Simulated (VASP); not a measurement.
NiO2: single point with PBE+U

The system is NiO2.

```xyz
3
Lattice="2.4377 -1.4070 0.0000 2.4377 1.4070 0.0000 -1.6073 0.0000 4.5253" Properties=species:S:1:pos:R:3 pbc="T T T"
Ni    0.0000    0.0000    0.0000
O     3.2268    0.0000    1.0453
O     0.0413    0.0000    3.4800
```

| Item | Value |
| --- | --- |
| Program | VASP 6.6.1 |
| Task | single point |
| Functional | PBE |
| Potentials or basis | VASP PAW PBE potentials, release 64 (Ni, O) |
| Cutoff | 520 eV |
| k mesh | 8 × 8 × 4 |
| Occupations | gaussian, width 0.05 eV |
| Spin | non-collinear spin, random start, spin-orbit coupling |
| Starting moments | [[0.193, -0.059, -0.11], [-0.0, 0.0, -0.0], [-0.0, 0.0, 0.0]] μB |
| Hubbard terms | Ni d U = 8 eV |
| Further INCAR settings | ALGO = Fast; EDIFF = 1e-07 |

```yaml
Pressure: -18.3 GPa
Largest_force: 2.145 eV/Å
Net_moment: 0.00 μB per cell
Valence_electrons_inside_the_program's_atomic_spheres: Ni 9.45; O 4.85
```

Forces in eV/Å, atoms in the order of the input:
```
Ni   0.000  0.000  0.000
O    0.220  0.000 -2.133
O   -0.220  0.000  2.133
```

Stress tensor (GPa, compression positive):
```
-18.40   0.00   2.30
  0.00 -17.20   0.00
  2.30   0.00 -19.16
```

Moments on the atoms (μB; x, y, z):
```
Ni  0.00 0.00 0.00
O   0.00 0.00 0.00
O   0.00 0.00 0.00
```

Wall time 7.7 min on 1 thread of Intel(R) Xeon(R) Platinum 8488C (Sapphire Rapids), with other jobs on the host, peak memory 0.36 GiB.

Caveat: forces of over 1 eV/Å show positions far from the minimum, so gaps and moduli don't describe the material at rest. The state reached can hang on the start; a lower one may exist.
